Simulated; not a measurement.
**Zr$_{3}$O: rigid cleavage**

Theory: DFT PBEsol, scalar-relativistic, plane waves, PAW. Cutoff 420 eV, Γ-centred 7×8×4 k-points, Gaussian smearing of 0.15 eV. No spin polarisation. Energies are free energies at this smearing, counted from the undisturbed cell; pressure is positive in compression.

The undisturbed cell (relaxed at this level; it needn't be the usual structure):

```
Zr O
1.0
     2.79170   -4.83536    0.00000
     0.00000    0.00000   -5.15593
     8.37509    4.83536    0.00000
Zr O
12 4
Direct
  0.16970 0.00000 0.75305
  0.66970 0.00000 0.25305
  0.83030 0.50000 0.75305
  0.33030 0.50000 0.25305
  0.66061 0.00000 0.58335
  0.16061 0.00000 0.08335
  0.33030 0.50000 0.91365
  0.83030 0.50000 0.41365
  0.66970 0.00000 0.91365
  0.16970 0.00000 0.41365
  0.83939 0.50000 0.08335
  0.33939 0.50000 0.58335
  0.50000 0.75000 0.75002
  0.00000 0.75000 0.25002
  0.00000 0.25000 0.91668
  0.50000 0.25000 0.41668
```

The cut lies on the cell's a–b face, a (1 0 0) plane (indices in the standard cell, whose axes needn't be the Cartesian ones shown) of area 28.79 Å², between layers 1.61 Å apart. Vector c is lengthened by d along the normal with the atoms' Cartesian places fixed: one unrelaxed cut a cell. The cell is metallic on the mesh throughout.

```csv
d (Å),energy (J/m²)
0.00,0.00
0.50,0.74
1.00,1.89
3.00,3.98
```

(1) Predict the traction dE/dd (GPa) at each point.

Results:

(1)
```
d (Å) traction dE/dd (GPa)
 0.00                  -0.1
 0.50                  22.8
 1.00                  21.2
 3.00                   3.7
```

Cost: 4 runs of about 16 core-minutes in all, on Intel Xeon Platinum 8259CL (Skylake/Cascade Lake) (shared hosts).